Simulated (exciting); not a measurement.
SiC (Moissanite 3C), 2 atoms in the cell. Symmetry: F-43m, No. 216, cubic system. The conventional cell has a = 4.358 Å, b = 4.358 Å, c = 4.358 Å, α = 90.00°, β = 90.00°, γ = 90.00°. Around Si (site symmetry -43m) lie 4 C at 1.89 Å. C (site symmetry -43m) is surrounded by 4 Si at 1.89 Å. 

* Program: exciting sodium
* Task: single point
* Functional: LDA
* Potentials or basis: all-electron LAPW+lo, shipped species files, valence relativity iora*
* rgkmax: 6.5
* k mesh: 7 × 7 × 7, shifted
* Occupations: gaussian, width 0.01 eV
* Spin: no spin polarisation
* outputlevel: low
* gmaxvr (cutoff of density and potential): 14 1/bohr
* lmaxapw (and lmaxmat): 10
* lmaxvr: 8
* nempty: 10
* Valence relativity: iora*
* epsengy: 1e-05 Ha
* epspot: 1e-05 Ha
* maxscl: 60
* Muffin-tin radii: Si 1.96, C 1.42 bohr

Potentials or basis: all-electron LAPW+lo, shipped species files, valence relativity iora*.

Launch:

```bash
$ OMP_NUM_THREADS=2 exciting_smp
```

Hardware: 2 threads of AMD EPYC 7R43 64-Core Processor (Zen 3), on a shared host.

Estimate the wall time of this run.

Wall time 33 s on 2 threads of AMD EPYC 7R43 64-Core Processor (Zen 3), with other jobs on the host, peak memory 0.12 GiB. Counts: scf iterations 11.
